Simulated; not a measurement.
The system is HfTe2.

```
Hf Te
1.0
     3.99240    0.00000    0.00000
    -1.99620    3.45752    0.00000
     0.00000    0.00000    7.03236
Hf Te
1 2
Direct
  0.00000 0.00000 0.00000
  0.66667 0.33333 0.75270
  0.33333 0.66667 0.24730
```

The cell is a database's computed one.

Program: an electronic-structure code. Alike in all runs: potentials or basis built-in PAW; no spin polarisation; cell as given.

**Question.** Order these runs on this cell by their pressure, lowest first.
A. level RPBE; k mesh 8 × 8 × 4; cutoff (eV) 420; smearing gaussian 0.01 eV; points for each segment of the path 14; mesh quality not flagged
B. level r2SCAN0; k mesh 4 × 4 × 2; cutoff (eV) 500; smearing fermi-dirac 0.05 eV; points for each segment of the path 4; mesh quality coarse
C. level PBEsol; k mesh 8 × 8 × 4; cutoff (eV) 420; smearing gaussian 0.1 eV; mesh quality not flagged

**Answer.** C (-2.0 GPa), B (0.8 GPa), A (2.4 GPa).

Caveats: some runs use coarse meshes; the PAW data sets come from PBE, with cores solved anew for the run's functional, which leaves a small shift of forces and pressure; this functional lacks dispersion, which binds the layers, so the pressure and a relaxed spacing across them are unreliable (some runs); the thresholds are loose for stress (some runs).

Wall time of the runs with 3 atoms in the input: PBEsol single point, 7.2 s; RPBE band structure, 21 s; r2SCAN0 band structure, 11 min. They ran on 2 threads of Intel Xeon at 2.5 GHz (Skylake/Cascade Lake). Each time covers all that its run computed. The hosts were shared, so the times are rough. The program was a development build.
